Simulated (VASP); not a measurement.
# HgS (F-43m) in VASP: further runs

Runs on HgS. Level: PBE. Tasks: single point, relaxation of cell and atoms.

Program: VASP 6.6.1. These are calculated values, not measurements. Logs are shortened: lines on timing, memory, paths and dates and some standing lists are left out, and cuts for length are marked.

## (1) The structure

Symmetry: F-43m, No. 216, cubic system. The conventional cell has a = 5.852 Å, b = 5.852 Å, c = 5.852 Å, α = 90.00°, β = 90.00°, γ = 90.00°. Around Hg (site symmetry -43m) lie 4 S at 2.53 Å. Around S (site symmetry -43m) lie 4 Hg at 2.53 Å.

Measurements of this composition are mostly on another form, of space group No. 152.

## (2) Single point, PBE

INCAR

```
SYSTEM = HgS
PREC = Accurate
ENCUT = 520
EDIFF = 1E-6
ISMEAR = 0
SIGMA = 0.03
LREAL = .False.
LASPH = .True.
NELM = 80
ALGO = Normal
ISIF = 2
LWAVE = .False.
LCHARG = .False.
GGA = PE
NBANDS = 16
```

KPOINTS

```
Automatic mesh
0
Gamma
  8 8 8
  0 0 0
```

POSCAR

```
HgS
1.0
    0.0000000000      2.9258500000      2.9258500000
    2.9258500000      0.0000000000      2.9258500000
    2.9258500000      2.9258500000      0.0000000000
Hg S
1 1
Direct
    0.0000000000      0.0000000000      0.0000000000
    0.7500000000      0.7500000000      0.7500000000
```

Potentials or basis: VASP PAW PBE potentials, release 64 (Hg, S).

The run is started by

```
> cat potpaw_PBE.64/Hg/POTCAR potpaw_PBE.64/S/POTCAR > POTCAR
> mpirun -np 1 vasp_std > vasp.out
```

OUTCAR:

```text
SYSTEM = HgS
   PREC = Accurate
   ENCUT = 520
   EDIFF = 1E-6
   ISMEAR = 0
   LREAL = .False.
   LASPH = .True.
   NELM = 80
   ISIF = 2
   GGA = PE

 ion  position               nearest neighbor table
   1  0.000  0.000  0.000-   2 2.53   2 2.53   2 2.53   2 2.53
   2  0.750  0.750  0.750-   1 2.53   1 2.53   1 2.53   1 2.53

  LATTYP: Found a face centered cubic cell.
 ALAT       =     5.8517000000

  Lattice vectors:

 A1 = (   0.0000000000,   2.9258500000,   2.9258500000)
 A2 = (   2.9258500000,   0.0000000000,   2.9258500000)
 A3 = (   2.9258500000,   2.9258500000,   0.0000000000)

Analysis of symmetry for initial positions (statically):
=====================================================================
 Subroutine PRICEL returns:
 Original cell was already a primitive cell.

 Routine SETGRP: Setting up the symmetry group for a
 face centered cubic supercell.

 Subroutine GETGRP returns: Found 24 space group operations
 (whereof 24 operations were pure point group operations)
 out of a pool of 48 trial point group operations.

The static configuration has the point symmetry T_d .

Analysis of symmetry for dynamics (positions and initial velocities):
=====================================================================
 Subroutine PRICEL returns:
 Original cell was already a primitive cell.

 Routine SETGRP: Setting up the symmetry group for a
 face centered cubic supercell.

 Subroutine GETGRP returns: Found 24 space group operations
 (whereof 24 operations were pure point group operations)
 out of a pool of 48 trial point group operations.

The dynamic configuration has the point symmetry T_d .

 Subroutine INISYM returns: Found 24 space group operations
 (whereof 24 operations are pure point group operations),
 and found     1 'primitive' translations

----------------------------------------------------------------------------------------

                                     Primitive cell

  volume of cell :      50.0941

  direct lattice vectors                    reciprocal lattice vectors
     0.000000000  2.925850000  2.925850000    -0.170890510  0.170890510  0.170890510
     2.925850000  0.000000000  2.925850000     0.170890510 -0.170890510  0.170890510
     2.925850000  2.925850000  0.000000000     0.170890510  0.170890510 -0.170890510

  length of vectors
     4.137776751  4.137776751  4.137776751     0.295991047  0.295991047  0.295991047

  position of ions in fractional coordinates (direct lattice)
     0.000000000  0.000000000  0.000000000
     0.750000000  0.750000000  0.750000000

  ion indices of the primitive-cell ions
   primitive index   ion index
                 1           1
                 2           2

----------------------------------------------------------------------------------------

 KPOINTS: Automatic mesh

Automatic generation of k-mesh.
 Grid dimensions read from file:
 generate k-points for:    8    8    8

 Generating k-lattice:

  Cartesian coordinates                     Fractional coordinates (reciprocal lattice)
    -0.021361314  0.021361314  0.021361314     0.125000000  0.000000000  0.000000000
     0.021361314 -0.021361314  0.021361314     0.000000000  0.125000000  0.000000000
     0.021361314  0.021361314 -0.021361314     0.000000000  0.000000000  0.125000000

  Length of vectors
     0.036998881  0.036998881  0.036998881

  Shift w.r.t. Gamma in fractional coordinates (k-lattice)
     0.000000000  0.000000000  0.000000000

 Subroutine IBZKPT returns following result:
 ===========================================

 Found     29 irreducible k-points:

 Following reciprocal coordinates:
            Coordinates               Weight
  0.000000  0.000000  0.000000      1.000000
  0.125000  0.000000  0.000000      8.000000
  0.250000  0.000000  0.000000      8.000000
  0.375000  0.000000  0.000000      8.000000
  0.500000  0.000000  0.000000      4.000000
  0.125000  0.125000  0.000000      6.000000
[... 16 lines left out ...]
  0.500000  0.250000  0.125000     48.000000
 -0.375000  0.250000  0.125000     24.000000
 [... further k-points ...]
   k-points           NKPTS =     29   k-points in BZ     NKDIM =     29   number of bands    NBANDS=     16
   number of dos      NEDOS =    301   number of ions     NIONS =      2
   total plane-waves  NPLWV =  32768
   dimension x,y,z NGX =    32 NGY =   32 NGZ =   32
   dimension x,y,z NGXF=    64 NGYF=   64 NGZF=   64
   ions per type =               1   1
   NGX,Y,Z   is equivalent  to a cutoff of  12.86, 12.86, 12.86 a.u.
   NGXF,Y,Z  is equivalent  to a cutoff of  25.71, 25.71, 25.71 a.u.
 SYSTEM =  HgS
   PREC   = accura    normal or accurate (medium, high low for compatibility)
   ISTART =      0    job   : 0-new  1-cont  2-samecut
   ICHARG =      2    charge: 1-file 2-atom 10-const
   ISPIN  =      1    spin polarized calculation?
   LNONCOLLINEAR =      F non collinear calculations
   LSORBIT =      F    spin-orbit coupling
   LASPH  =      T    aspherical Exc in radial PAW
   ENCUT  =  520.0 eV  38.22 Ry    6.18 a.u.   7.69  7.69  7.69*2*pi/ulx,y,z
   NELM   =     80;   NELMIN=  2; NELMDL= -5     # of ELM steps
   EDIFF  = 0.1E-05   stopping-criterion for ELM
   LREAL  =      F    real-space projection
   EDIFFG = 0.1E-04   stopping-criterion for IOM
   NSW    =      0    number of steps for IOM
   IBRION =     -1    ionic relax: 0-MD 1-quasi-New 2-CG
   NFREE  =      0    steps in history (QN), initial steepest desc. (CG)
   ISIF   =      2    stress and relaxation
   ISYM   =      2    0-nonsym 1-usesym 2-fastsym
   POTIM  = 0.5000    time-step for ionic-motion
   TEBEG  =    0.0;   TEEND  =   0.0 temperature during run
   PSTRESS=    0.0 pullay stress
   NELECT =      18.0000    total number of electrons
   NUPDOWN=      -1.0000    fix difference up-down
   EMIN   =  10.00;   EMAX   =-10.00  energy-range for DOS
   EFERMI =   0.00;   METHOD = LEGACY
   ISMEAR =     0;   SIGMA  =   0.03  broadening in eV -4-tet -1-fermi 0-gaus
   EFERMI_NEDOS =   21; number of points for ismear=-14 and -15
   IALGO  =     38    algorithm
   IMIX   =      4    mixing-type and parameters
     AMIX     =   0.40;   BMIX     =  1.00
     AMIX_MAG =   1.60;   BMIX_MAG =  1.00
  volume/ion in A,a.u.               =      25.05       169.03
  Fermi-wavevector in a.u.,A,eV,Ry     =   1.163868  2.199391 18.430288  1.354588
  Thomas-Fermi vector in A             =   2.300412
   LORBIT       =      0    0 simple, 1 ext, 2 COOP (PROOUT), +10 PAW based schemes
   GGA     = PE    functional components
   LHFCALC =     F    Hartree Fock is set to
   AEXX    =    0.0000 exact exchange contribution
   IVDW    =     0    specifies the selected vdW correction
   LEPSILON=     F    determine dielectric tensor
   LRPA    =     F    only Hartree local field effects (RPA)
 non-spin polarized calculation
 Gauss-broadening in eV      SIGMA  =   0.03
  energy-cutoff  :      520.00
  volume of cell :       50.09
 maximum number of plane-waves:      1365
   NGX = 15   NGY = 15   NGZ = 15

 number of electron      17.9999999 magnetization

 Free energy of the ion-electron system (eV)
  ---------------------------------------------------
  ext. energy  EPLUGINS =         0.00000000
  ---------------------------------------------------
  free energy    TOTEN  =        -4.50132257 eV

  energy without entropy =       -4.50123218  energy(sigma->0) =       -4.50127737

 E-fermi :   2.1484     XC(G=0):  -9.2968

 val. band max:        2.1392415532   @ k =   0.0000   0.0000   0.0000
 cond. band min:       2.9422998819   @ k =   0.1250   0.0000   0.0000
 fundamental gap:      0.8030583287
 Fermi energy:         2.1483785549

 k-point     1 :       0.0000    0.0000    0.0000
  band No.  band energies     occupation
      1     -11.1496      2.00000
      2      -4.9672      2.00000
      3      -4.9672      2.00000
      4      -4.9672      2.00000
      5      -4.0537      2.00000
      6      -4.0537      2.00000
[... 8 lines left out ...]
     15      13.7203      0.00000
     16      13.7203      0.00000

 k-point     2 :       0.1250    0.0000    0.0000
  band No.  band energies     occupation
      1     -11.0737      2.00000
      2      -4.9407      2.00000
      3      -4.9301      2.00000
      4      -4.9301      2.00000
      5      -4.0564      2.00000
      6      -4.0564      2.00000
[... 8 lines left out ...]
     15      13.1044      0.00000
     16      13.1044      0.00000

 k-point     3 :       0.2500    0.0000    0.0000
  band No.  band energies     occupation
      1     -10.8852      2.00000
      2      -4.8479      2.00000
      3      -4.8479      2.00000
      4      -4.7903      2.00000
      5      -4.0474      2.00000
      6      -4.0474      2.00000
[... 8 lines left out ...]
     15      12.8033      0.00000
     16      12.8572      0.00000

 k-point     4 :       0.3750    0.0000    0.0000
  band No.  band energies     occupation
      1     -10.6900      2.00000
      2      -4.7822      2.00000
      3      -4.7822      2.00000
      4      -4.3613      2.00000
      5      -4.0094      2.00000
      6      -4.0094      2.00000
[... 8 lines left out ...]
     15      13.4607      0.00000
     16      13.4607      0.00000
[... 324 lines left out ...]
 k-point    22 :       0.3750    0.2500    0.1250
  band No.  band energies     occupation
      1     -10.7424      2.00000
      2      -4.8487      2.00000
      3      -4.7175      2.00000
      4      -4.6457      2.00000
      5      -4.0943      2.00000
      6      -3.9720      2.00000
[... 8 lines left out ...]
     15      13.8658      0.00000
     16      15.3716      0.00000

 k-point    23 :       0.5000    0.2500    0.1250
  band No.  band energies     occupation
      1     -10.5846      2.00000
      2      -4.7308      2.00000
      3      -4.6604      2.00000
      4      -4.3606      2.00000
      5      -4.0091      2.00000
      6      -3.9109      2.00000
[... 8 lines left out ...]
     15      14.5422      0.00000
     16      14.7825      0.00000

 k-point    24 :      -0.3750    0.2500    0.1250
  band No.  band energies     occupation
      1     -10.5185      2.00000
      2      -4.7066      2.00000
      3      -4.6283      2.00000
      4      -4.1303      2.00000
      5      -4.0245      2.00000
      6      -3.5995      2.00000
[... 8 lines left out ...]
     15      14.0793      0.00000
     16      14.8411      0.00000

 [... further k-points ...]

------------------------ aborting loop because EDIFF is reached ----------------------------------------

  FORCE on cell =-STRESS in cart. coord.  units (eV):
  Direction    XX          YY          ZZ          XY          YZ          ZX
  --------------------------------------------------------------------------------------
  -------------------------------------------------------------------------------------
  Total        1.4301908      1.4301908      1.4301908     -0.0000000     -0.0000000     -0.0000000
  in kB       45.7423403     45.7423403     45.7423403     -0.0000000     -0.0000000     -0.0000000
  external PRESSURE =      45.7423403 kB  Pullay stress =       0.0000000 kB

 VOLUME and BASIS-vectors are now :
 -----------------------------------------------------------------------------
  energy-cutoff  :      520.00
  volume of cell :       50.09
      direct lattice vectors                 reciprocal lattice vectors
     0.000000000  2.925850000  2.925850000    -0.170890510  0.170890510  0.170890510
     2.925850000  0.000000000  2.925850000     0.170890510 -0.170890510  0.170890510
     2.925850000  2.925850000  0.000000000     0.170890510  0.170890510 -0.170890510

 POSITION                                       TOTAL-FORCE (eV/Angst)
 -----------------------------------------------------------------------------------
      0.00000      0.00000      0.00000         0.000000      0.000000      0.000000
      4.38877      4.38877      4.38877        -0.000000     -0.000000     -0.000000
 -----------------------------------------------------------------------------------
    total drift:                                0.000000      0.000000      0.000000

  FREE ENERGIE OF THE ION-ELECTRON SYSTEM (eV)
  ---------------------------------------------------
  free  energy   TOTEN  =        -4.5013225668 eV

  energy  without entropy=       -4.5012321787  energy(sigma->0) =       -4.50127737
```

Wall time 25 s (1 thread of AMD EPYC 7R43 (Zen 3), shared host); peak memory 0.15 GiB.

Results:

```
Free energy            : -4.5013 eV
Pressure               : 4.6 GPa
Band gap on the k mesh : none (metal or under the smearing width)
```

Spin-orbit coupling is left out, which matters for the levels of Hg.

[end of part 1 of 3]
